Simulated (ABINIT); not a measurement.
Input of an ABINIT 10.8.3 (patched build) run:

File run.abi:

```
pp_dirpath "./"
pseudos "Eu.LDA_PW-JTH.xml, Ti.LDA_PW-JTH.xml, O.LDA_PW-JTH.xml"

acell 3*1.0
rprim
     7.2659763134     0.0000000000     0.0000000000
     0.0000000000     7.2659763134     0.0000000000
     0.0000000000     0.0000000000     7.2659763134
ntypat 3
znucl 63 22 8
natom 5
typat 1 2 3 3 3
xred
     0.0000000000     0.0000000000     0.0000000000
     0.5000000000     0.5000000000     0.5000000000
     0.5000000000     0.0000000000     0.5000000000
     0.0000000000     0.5000000000     0.5000000000
     0.5000000000     0.5000000000     0.0000000000
chkprim 0
chksymtnons 0
tolsym 1.0e-6

ecut 23.0
pawecutdg 45.0

kptopt 1
ngkpt 5 5 5
nshiftk 1
shiftk 0.0 0.0 0.0

ixc 7

nband 34
occopt 3
tsmear 0.00183747

nsppol 2
spinat
     0.0000000000     0.0000000000     7.0000000000
     0.0000000000     0.0000000000     1.0000000000
     0.0000000000     0.0000000000     0.0000000000
     0.0000000000     0.0000000000     0.0000000000
     0.0000000000     0.0000000000     0.0000000000

nstep 100
tolvrs 1.0e-9

iomode 3
prtwf 0
prtden 0
prteig 0
prtebands 0
```

Potentials or basis: JTH PAW LDA v2.0.

Launch:

```console
$ mpirun --bind-to none -np 4 abinit run.abi > log 2>&1
```

Task: What does it give for the site moments?

Result: Eu +6.58; Ti +0.06; O -0.01 μB.

Task: Estimate the pressure.

Result: -0.2 GPa.

Task: Predict the band gap on the k mesh.

Result: None (metal or under the smearing width).

Caveat: small starting moments can end in a higher magnetic state in this program; spin-orbit coupling is left out, which moves the levels of the heavy elements; a cell with one magnetic atom can't hold antiferromagnetic order, which such compounds often take; without U or exact exchange the f levels are misplaced, which can close gaps and shift moments and volumes; the atomic spheres overlap. The state reached can hang on the start; a lower one may exist.

Run time: the LDA single point behind this (5 atoms in its input) took 89 s of wall time on 4 MPI ranks of Intel Xeon Platinum 8488C (Sapphire Rapids). The host was shared, so the time is rough.
